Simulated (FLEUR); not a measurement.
# HgSe (F-43m) in FLEUR: a series of runs

The runs below take HgSe through band structure, equation of state, with PBE.

Everything below comes from runs of FLEUR MaX-R8.1 (later development tree). Logs are shortened: lines on timing, memory, paths and dates and some standing lists are left out, and cuts for length are marked.

## 1. The crystal as given

Symmetry: F-43m, No. 216, cubic system. The conventional cell has a = 6.078 Å, b = 6.078 Å, c = 6.078 Å, α = 90.00°, β = 90.00°, γ = 90.00°. Around Hg (site symmetry -43m) lie 4 Se at 2.63 Å. Se (site symmetry -43m) is surrounded by 4 Hg at 2.63 Å.

## 2. Band structure, PBE

Input file inp.xml:

```xml
<?xml version="1.0" encoding="UTF-8" standalone="no"?>
<fleurInput fleurInputVersion="0.39">
   <comment>
      HgSe                                                                                                
   </comment>
   <calculationSetup>
      <cutoffs Kmax="3.5" Gmax="17.5" GmaxXC="17.5" numbands="0"/>
      <scfLoop itmax="60" minDistance="0.00001" maxIterBroyd="15" imix="Anderson" alpha="0.05" precondParam="0.0" spinf="2.0" sdNocoIR="T"/>
      <coreElectrons ctail="T" frcor="F" kcrel="0" coretail_lmax="0"/>
      <xcFunctional name="pbe" relativisticCorrections="F"/>
      <magnetism jspins="1"/>
      <soc l_soc="F" theta="0.0" phi="0.0" spav="F"/>
      <expertModes spex="0" secvar="F"/>
      <geometryOptimization l_f="F" forcealpha="1.0" forcemix="BFGS" epsdisp="0.00001" epsforce="0.00001"/>
      <ldaU l_linMix="F" mixParam="0.05" spinf="1.0"/>
   </calculationSetup>
   <cell>
      <bzIntegration valenceElectrons="36.0" mode="hist" fermiSmearingEnergy="0.00183747">
         <kPointListSelection listName="default-1"/>
         <!-- k-points included here -->
         <xi:include xmlns:xi="http://www.w3.org/2001/XInclude" href="kpts.xml"> </xi:include>
      </bzIntegration>
      <!-- symmetry operations included here -->
      <xi:include xmlns:xi="http://www.w3.org/2001/XInclude" href="sym.xml"> </xi:include>
      <bulkLattice scale="1.0">
[... 29 lines left out ...]
            <stateOccupation state="(4p3/2)" spinUp="1.333333" spinDown="1.333333"/>
         </electronConfig>
         <energyParameters s="4" p="4" d="4" f="4"/>
         <lo type="SCLO" l="2" n="3" eDeriv="0"/>
         <lo type="SCLO" l="0" n="4" eDeriv="2"/>
         <lo type="SCLO" l="1" n="4" eDeriv="2"/>
         <lo type="SCLO" l="3" n="4" eDeriv="2"/>
      </species>
   </atomSpecies>
   <atomGroups>
      <atomGroup species="Mercury (Hg)">
         <relPos label="                   1">.0000000000 .0000000000 .0000000000</relPos>
         <force calculate="T" relaxXYZ="TTT"/>
      </atomGroup>
      <atomGroup species="Selenium (Se)">
         <relPos label="                   2">-1.000/4.000 -1.000/4.000 -1.000/4.000</relPos>
         <force calculate="T" relaxXYZ="TTT"/>
      </atomGroup>
   </atomGroups>
   <output dos="F" band="F" slice="F">
      <checks vchk="F" cdinf="F"/>
      <bandDOS minEnergy="-.5*Htr" maxEnergy="0.5*Htr" sigma="0.015" storeEVData="T"/>
      <vacuumDOS vacdos="F" integ="F" star="F" nstars="0" locx1="0.0" locy1="0.0" locx2="0.0" locy2="0.0" nstm="0" tworkf="0.0"/>
      <unfoldingBand unfoldBand="F" supercellX="1" supercellY="1" supercellZ="1"/>
      <plotting iplot="0" polar="F">
         <plot TwoD="T" vec1="  1.0  0.0  0.0" vec2="  0.0  1.0  0.0" vec3="  0.0  0.0  1.0" zero="  0.0  0.0  0.0" file="plot"/>
      </plotting>
      <chargeDensitySlicing numkpt="0" minEigenval="0.0" maxEigenval="0.0" nnne="0" pallst="F"/>
      <specialOutput eonly="F"/>
      <moessbauerParams electricFieldGradient="T" isomerShift="T" coreHyperfine="T" valenceHyperfine="T"/>
      <magneticCircularDichroism mcd="F" energyLo="-10.0" energyUp="0.0"/>
   </output>
  <!-- We include the file relax.xml here to enable relaxations (see documentation) -->
  <xi:include xmlns:xi="http://www.w3.org/2001/XInclude" href="relax.xml"> <xi:fallback/> </xi:include>
</fleurInput>
```

Input file crystal.txt:

```
HgSe
&input cartesian=F /
0.0000000000  3.0390000000  3.0390000000
3.0390000000  0.0000000000  3.0390000000
3.0390000000  3.0390000000  0.0000000000
1.8897261246
1.0 1.0 1.0

2
80 0.0000000000  0.0000000000  0.0000000000
34 0.7500000000  0.7500000000  0.7500000000

&kpt div1=8 div2=8 div3=8 gamma=T /
```

Input file inp.xml (bands):

```
<?xml version="1.0" encoding="UTF-8" standalone="no"?>
<fleurInput fleurInputVersion="0.39">
   <comment>
      HgSe                                                                                                
   </comment>
   <calculationSetup>
      <cutoffs Kmax="3.5" Gmax="17.5" GmaxXC="17.5" numbands="0"/>
      <scfLoop itmax="60" minDistance="0.00001" maxIterBroyd="15" imix="Anderson" alpha="0.05" precondParam="0.0" spinf="2.0" sdNocoIR="T"/>
      <coreElectrons ctail="T" frcor="F" kcrel="0" coretail_lmax="0"/>
      <xcFunctional name="pbe" relativisticCorrections="F"/>
      <magnetism jspins="1"/>
      <soc l_soc="F" theta="0.0" phi="0.0" spav="F"/>
      <expertModes spex="0" secvar="F"/>
      <geometryOptimization l_f="F" forcealpha="1.0" forcemix="BFGS" epsdisp="0.00001" epsforce="0.00001"/>
      <ldaU l_linMix="F" mixParam="0.05" spinf="1.0"/>
   </calculationSetup>
   <cell>
      <bzIntegration valenceElectrons="36.0" mode="hist" fermiSmearingEnergy="0.00183747">
         <kPointListSelection listName="path-1"/>
         <!-- k-points included here -->
         <xi:include xmlns:xi="http://www.w3.org/2001/XInclude" href="kpts.xml"> </xi:include>
      </bzIntegration>
      <!-- symmetry operations included here -->
      <xi:include xmlns:xi="http://www.w3.org/2001/XInclude" href="sym.xml"> </xi:include>
      <bulkLattice scale="1.0">
         <bravaisMatrix>
[... 28 lines left out ...]
            <stateOccupation state="(4p3/2)" spinUp="1.333333" spinDown="1.333333"/>
         </electronConfig>
         <energyParameters s="4" p="4" d="4" f="4"/>
         <lo type="SCLO" l="2" n="3" eDeriv="0"/>
         <lo type="SCLO" l="0" n="4" eDeriv="2"/>
         <lo type="SCLO" l="1" n="4" eDeriv="2"/>
         <lo type="SCLO" l="3" n="4" eDeriv="2"/>
      </species>
   </atomSpecies>
   <atomGroups>
      <atomGroup species="Mercury (Hg)">
         <relPos label="                   1">.0000000000 .0000000000 .0000000000</relPos>
         <force calculate="T" relaxXYZ="TTT"/>
      </atomGroup>
      <atomGroup species="Selenium (Se)">
         <relPos label="                   2">-1.000/4.000 -1.000/4.000 -1.000/4.000</relPos>
         <force calculate="T" relaxXYZ="TTT"/>
      </atomGroup>
   </atomGroups>
   <output dos="F" band="T" slice="F">
      <checks vchk="F" cdinf="F"/>
      <bandDOS minEnergy="-.5*Htr" maxEnergy="0.5*Htr" sigma="0.015" storeEVData="T"/>
      <vacuumDOS vacdos="F" integ="F" star="F" nstars="0" locx1="0.0" locy1="0.0" locx2="0.0" locy2="0.0" nstm="0" tworkf="0.0"/>
      <unfoldingBand unfoldBand="F" supercellX="1" supercellY="1" supercellZ="1"/>
      <plotting iplot="0" polar="F">
         <plot TwoD="T" vec1="  1.0  0.0  0.0" vec2="  0.0  1.0  0.0" vec3="  0.0  0.0  1.0" zero="  0.0  0.0  0.0" file="plot"/>
      </plotting>
      <chargeDensitySlicing numkpt="0" minEigenval="0.0" maxEigenval="0.0" nnne="0" pallst="F"/>
      <specialOutput eonly="F"/>
      <moessbauerParams electricFieldGradient="T" isomerShift="T" coreHyperfine="T" valenceHyperfine="T"/>
      <magneticCircularDichroism mcd="F" energyLo="-10.0" energyUp="0.0"/>
   </output>
  <!-- We include the file relax.xml here to enable relaxations (see documentation) -->
  <xi:include xmlns:xi="http://www.w3.org/2001/XInclude" href="relax.xml"> <xi:fallback/> </xi:include>
</fleurInput>
```

Potentials or basis: all-electron, FLAPW.

Command:

```bash
$ inpgen -f crystal.txt -profile veryFastHighL
$ # inp.xml edited to the form shown
$ fleur_MPI
$ fleur_MPI   # second run, on inp.xml (bands)
```

Log:

```text
Welcome to FLEUR        (www.flapw.de)
      MaX-Release 8.1          (www.max-centre.eu)

 ========== k-point set info ==========
 Selected k-point list: default-1
 k-point list type: mesh
 8 x 8 x 8
 Number of k points: 29

 ------------Calculation Setup---------------------------
 Number of MPI-tasks      :            1
 Number of PE/node        :            1
 Number of OMP-threads    :            1
 Most efficient MPI parallelization for:
           1          29
 Additional eigenvalue parallelization possible
 Number of basis functions:          360
 Approximate size of matrices (H+S) per k-point:         0.004 GB
 --------------------------------------------------------
 Iteration:     1   Distance:       8.68152847 me/bohr^3
 Iteration:     2   Distance:       7.98674848 me/bohr^3
 Iteration:     3   Distance:       4.51435194 me/bohr^3
 Iteration:     4   Distance:       1.21836105 me/bohr^3
 Iteration:     5   Distance:       0.95516871 me/bohr^3
 Iteration:     6   Distance:       0.17624986 me/bohr^3
 Iteration:     7   Distance:       0.06815830 me/bohr^3
 Iteration:     8   Distance:       0.05240182 me/bohr^3
 Iteration:     9   Distance:       0.00742765 me/bohr^3
 Iteration:    10   Distance:       0.00627000 me/bohr^3
 Iteration:    11   Distance:       0.00185242 me/bohr^3
 Iteration:    12   Distance:       0.00021092 me/bohr^3
 Iteration:    13   Distance:       0.00015830 me/bohr^3
 Iteration:    14   Distance:       0.00002265 me/bohr^3
 Iteration:    15   Distance:       0.00000198 me/bohr^3

 ********************************************************************
 Run finished successfully
 Stop message:
   all done
 ********************************************************************
```

output (bands):

```text
Welcome to FLEUR        (www.flapw.de)
      MaX-Release 8.1          (www.max-centre.eu)

 ========== k-point set info ==========
 Selected k-point list: path-1
 k-point list type: path
 Number of k points: 60

 ------------Calculation Setup---------------------------
 Number of MPI-tasks      :            1
 Number of PE/node        :            1
 Number of OMP-threads    :            1
 Most efficient MPI parallelization for:
           1           2           3           4           5           6          10          12          15          20          30          60
 Additional eigenvalue parallelization possible
 Number of basis functions:          361
 Approximate size of matrices (H+S) per k-point:         0.004 GB
 --------------------------------------------------------
 Fermi energy correction for metals:
 Fermi energy in bands.* files may not be consistent with last density.
 Please correct it manually (e.g. in band.gnu file).

 Note: Band structure data (together with different weights) is also stored in the banddos.hdf file.
       A convenient way of extracting and plotting the data from that file is by making use of the

 ********************************************************************
 Run finished successfully
 Stop message:
   Charge density postprocessing done.
 ********************************************************************
```

out.xml (last iteration):

```text
<iteration numberForCurrentRun="   15" overallNumber="   15">
         <energyParameters units="Htr">
            <atomicEP atomType="1" spin="1" branch="6s" branchLowest="-4.01" branchHighest="1.59" value="-0.0517982475"/>
            <atomicEP atomType="1" spin="1" branch="6p" branchLowest="-2.08" branchHighest="2.69" value="0.1253780967"/>
            <atomicEP atomType="1" spin="1" branch="5d" branchLowest="-12.46" branchHighest="0.22" value="-0.0379886454"/>
            <atomicEP atomType="1" spin="1" branch="5f" branchLowest="-3.20" branchHighest="2.55" value="0.4231658164"/>
            <loAtomicEP atomType="1" spin="1" branch="5s" branchLowest="-27.88" branchHighest="-4.01" value="-4.0158581141"/>
            <loAtomicEP atomType="1" spin="1" branch="5p" branchLowest="-20.82" branchHighest="-2.08" value="-2.1707301647"/>
            <loAtomicEP atomType="1" spin="1" branch="5p" branchLowest="-20.82" branchHighest="-2.08" value="-2.1707301647"/>
            <loAtomicEP atomType="1" spin="1" branch="5d" branchLowest="-12.46" branchHighest="0.22" value="-0.0587301026"/>
            <loAtomicEP atomType="1" spin="1" branch="5f" branchLowest="-3.20" branchHighest="2.55" value="0.4231609199"/>
            <atomicEP atomType="2" spin="1" branch="4s" branchLowest="-7.44" branchHighest="0.29" value="-0.2939840740"/>
            <atomicEP atomType="2" spin="1" branch="4p" branchLowest="-5.22" branchHighest="0.98" value="0.0401024368"/>
            <atomicEP atomType="2" spin="1" branch="4d" branchLowest="-1.54" branchHighest="2.17" value="0.3023396871"/>
            <atomicEP atomType="2" spin="1" branch="4f" branchLowest="-9.99" branchHighest="3.10" value="0.4685575840"/>
            <loAtomicEP atomType="2" spin="1" branch="3d" branchLowest="-9.99" branchHighest="-1.54" value="-1.5474838392"/>
            <loAtomicEP atomType="2" spin="1" branch="4s" branchLowest="-7.44" branchHighest="0.29" value="-0.2939840740"/>
            <loAtomicEP atomType="2" spin="1" branch="4p" branchLowest="-5.22" branchHighest="0.98" value="0.0372321210"/>
            <loAtomicEP atomType="2" spin="1" branch="4f" branchLowest="-9.99" branchHighest="3.10" value="0.4685608928"/>
         </energyParameters>
         <eigenvalues>
            <eigenvaluesAt spin="1" ikpt="1" k_x="0.00000000" k_y="0.00000000" k_z="0.00000000">
                      -4.0158180293       -2.1190259093       -2.1190259093       -2.1190259093       -1.5493964249
                      -1.5493964249       -1.5493964249       -1.5492825042       -1.5492825042       -0.3032258942
                      -0.0711584386       -0.0711584386       -0.0711584386       -0.0435517905       -0.0435517905
                       0.1576561791        0.1924137001        0.1924137001        0.1924137001        0.3940308118
                       0.3940308118        0.3940308118        0.5052821753        0.6100826126        0.6100826126
                       0.6284229064        0.6284229064        0.6284229064
            </eigenvaluesAt>
            <eigenvaluesAt spin="1" ikpt="2" k_x="0.00000000" k_y="0.00000000" k_z="0.12500000">
                      -4.0158164451       -2.1190234700       -2.1190022863       -2.1190022863       -1.5493886991
                      -1.5493709999       -1.5493709999       -1.5492326161       -1.5492326161       -0.3007581115
                      -0.0700981296       -0.0699064519       -0.0699064519       -0.0433492119       -0.0433492119
                       0.1242905433        0.1865785457        0.1865785457        0.2148785727        0.3816240481
                       0.4020340587        0.4020340587        0.5414814895        0.5771641979        0.5771641979
                       0.6084263702        0.6801470147        0.6801470147
[... 64 lines left out ...]
               <shell n="2" l="1" isomerShift="23458.27694"/>
               <shell n="3" l="0" isomerShift="72400.43165"/>
               <shell n="3" l="1" isomerShift="6044.46596"/>
               <shell n="4" l="0" isomerShift="18515.23818"/>
               <shell n="3" l="2" isomerShift="0.00250"/>
               <shell n="4" l="1" isomerShift="1523.50655"/>
               <shell n="4" l="2" isomerShift="0.00068"/>
               <shell n="4" l="3" isomerShift="0.00000"/>
            </coreIsomerShift>
            <coreIsomerShift atomType="2" isTotal="39978.00026">
               <shell n="1" l="0" isomerShift="35696.09218"/>
               <shell n="2" l="0" isomerShift="3660.61457"/>
               <shell n="2" l="1" isomerShift="36.86611"/>
               <shell n="3" l="0" isomerShift="578.54834"/>
               <shell n="3" l="1" isomerShift="5.87906"/>
            </coreIsomerShift>
            <isomerShift atomType="1" nucleusRadius="0.0001383" averageDensity="2522858.43340"/>
            <isomerShift atomType="2" nucleusRadius="0.0001013" averageDensity="40033.66033"/>
            <electricFieldGradient atomType="1" VXX="0.00000" VYY="0.00000" VZZ="0.00000" asymParam="0.00000">
            </electricFieldGradient>
            <electricFieldGradient atomType="2" VXX="0.00000" VYY="0.00000" VZZ="0.00000" asymParam="0.00000">
            </electricFieldGradient>
         </moessbauerParams>
         <totalEnergy                                    value="   -22092.0755894368" units="Htr">
            <sumOfEigenvalues                            value="   -13523.9035705147">
               <coreElectrons value="-13487.1560296703"/>
               <valenceElectrons value="-36.7475408444"/>
            </sumOfEigenvalues>
            <densityCoulombPotentialIntegral value="-38099.5073727011"/>
            <densityEffectivePotentialIntegral value="-38703.2962033011"/>
            <chargeDenXCDenIntegral value="-461.8375752830"/>
            <FockExchangeEnergyValence value="0.0000000000"/>
            <FockExchangeEnergyCore value="0.0000000000"/>
            <atomTypeDependentContributions atomType="1">
               <electronNucleiInteractionDifferentMTs value="24773.7374884939"/>
               <MadelungTerm value="-45.5177081639"/>
            </atomTypeDependentContributions>
            <atomTypeDependentContributions atomType="2">
               <electronNucleiInteractionDifferentMTs value="2924.5717235215"/>
               <MadelungTerm value="-16.0500404104"/>
            </atomTypeDependentContributions>
            <tkbTimesEntropy value="0.0000220454"/>
            <freeEnergy value="-22092.0756114822"/>
            <extrapolationTo0K value="-22092.0756004595"/>
         </totalEnergy>
         <densityConvergence units="me/bohr^3">
            <chargeDensity spin="1" distance="0.0000019840"/>
         </densityConvergence>
      </iteration>
```

Wall time 43 s (1 thread of Arm Neoverse V1, shared host); peak memory 0.08 GiB.

What came out:

- Free energy: -601156.0024 eV
- Band gap along the path: none (metal or under the smearing width)
- Valence electrons inside the program's atomic spheres: Hg 17.62; Se 14.20 (radii Hg 2.3, Se 2.3 bohr)

Levels at the corners of the path, in eV from the Fermi level:
| point | band 16 | band 17 | band 18 | band 19 | band 20 | band 21 |
| --- | --- | --- | --- | --- | --- | --- |
| Γ | -1.00 | -0.06 | -0.06 | -0.06 | 5.43 | 5.43 |
| X | -5.16 | -2.37 | -2.37 | 2.73 | 2.95 | 8.40 |
| W | -5.37 | -2.81 | -2.48 | 3.56 | 5.08 | 6.04 |
| K | -5.33 | -2.96 | -1.95 | 2.88 | 4.43 | 7.91 |
| Γ | -1.00 | -0.06 | -0.06 | -0.06 | 5.43 | 5.43 |
| L | -5.59 | -1.04 | -1.04 | 1.05 | 6.21 | 6.21 |
| U | -5.33 | -2.96 | -1.95 | 2.88 | 4.43 | 7.91 |
| W | -5.37 | -2.81 | -2.48 | 3.56 | 5.08 | 6.04 |
| L | -5.59 | -1.04 | -1.04 | 1.05 | 6.21 | 6.21 |
| K | -5.33 | -2.96 | -1.95 | 2.88 | 4.43 | 7.91 |
| U | -5.33 | -2.96 | -1.95 | 2.88 | 4.43 | 7.91 |
| X | -5.16 | -2.37 | -2.37 | 2.73 | 2.95 | 8.40 |

Core levels (eV from the Fermi level):
| atom | levels |
| --- | --- |
| 1 Hg | 1s1/2 -83046.0, 2s1/2 -14703.4, 2p1/2 -14104.3, 2p3/2 -12156.2, 3s1/2 -3486.3, 3p1/2 -3217.1, 3p3/2 -2785.6, 4s1/2 -764.1, 3d3/2 -2341.0, 3d5/2 -2248.6, 4p1/2 -648.7, 4p3/2 -544.5, 4d3/2 -356.3, 4d5/2 -336.9, 4f5/2 -94.8, 4f7/2 -90.6 |
| 2 Se | 1s1/2 -12495.2, 2s1/2 -1600.7, 2p1/2 -1435.3, 2p3/2 -1393.6, 3s1/2 -207.8, 3p1/2 -151.2, 3p3/2 -145.4 |

Caveat: spin-orbit coupling is left out, which moves the levels of the heavy elements.

## 3. Equation of state, PBE, 26.38 Å³/atom (volume scaled by 0.94)

Changes to inp.xml since step 2:

```diff
@@ -24,3 +24,3 @@
       <xi:include xmlns:xi="http://www.w3.org/2001/XInclude" href="sym.xml"> </xi:include>
-      <bulkLattice scale="1.0">
+      <bulkLattice scale="0.9795861087">
          <bravaisMatrix>
@@ -34,3 +34,3 @@
       <species name="Mercury (Hg)" element="Hg" atomicNumber="80">
-         <mtSphere radius="2.3" gridPoints="761" logIncrement="0.017"/>
+         <mtSphere radius="2.23" gridPoints="761" logIncrement="0.017"/>
          <atomicCutoffs lmax="8" lnonsphr="6"/>
@@ -48,3 +48,3 @@
       <species name="Selenium (Se)" element="Se" atomicNumber="34">
-         <mtSphere radius="2.3" gridPoints="761" logIncrement="0.016"/>
+         <mtSphere radius="2.23" gridPoints="761" logIncrement="0.016"/>
          <atomicCutoffs lmax="8" lnonsphr="6"/>
```

Potentials or basis: all-electron, FLAPW.

Command:

```bash
$ inpgen -f crystal.txt -profile veryFastHighL
$ # inp.xml edited to the form shown
$ fleur_MPI
```

Run time: 35 s. Hardware: 1 thread of Arm Neoverse V1, shared host; peak memory 0.09 GiB.

The run converged. Its results:

```yaml
Free_energy: -601155.6421 eV
Band_gap_on_the_k_mesh: none (metal or under the smearing width)
Valence_electrons_inside_the_program's_atomic_spheres: Hg 17.41; Se 14.02 (radii Hg 2.23, Se 2.23 bohr)
```

## 4. Equation of state, PBE, 26.94 Å³/atom (volume scaled by 0.96)

Changes to inp.xml since step 3:

```diff
@@ -24,3 +24,3 @@
       <xi:include xmlns:xi="http://www.w3.org/2001/XInclude" href="sym.xml"> </xi:include>
-      <bulkLattice scale="0.9795861087">
+      <bulkLattice scale="0.9864848297">
          <bravaisMatrix>
```

Command:

```bash
$ inpgen -f crystal.txt -profile veryFastHighL
$ # inp.xml edited to the form shown
$ fleur_MPI
```

It took 37 s on 1 thread of Arm Neoverse V1, shared host; peak memory 0.09 GiB.

Results (log left out):

```
Free energy                                           : -601155.7037 eV
Band gap on the k mesh                                : none (metal or under the smearing width)
Valence electrons inside the program's atomic spheres : Hg 17.40; Se 14.01 (radii Hg 2.23, Se 2.23 bohr)
```

[end of part 1 of 2]
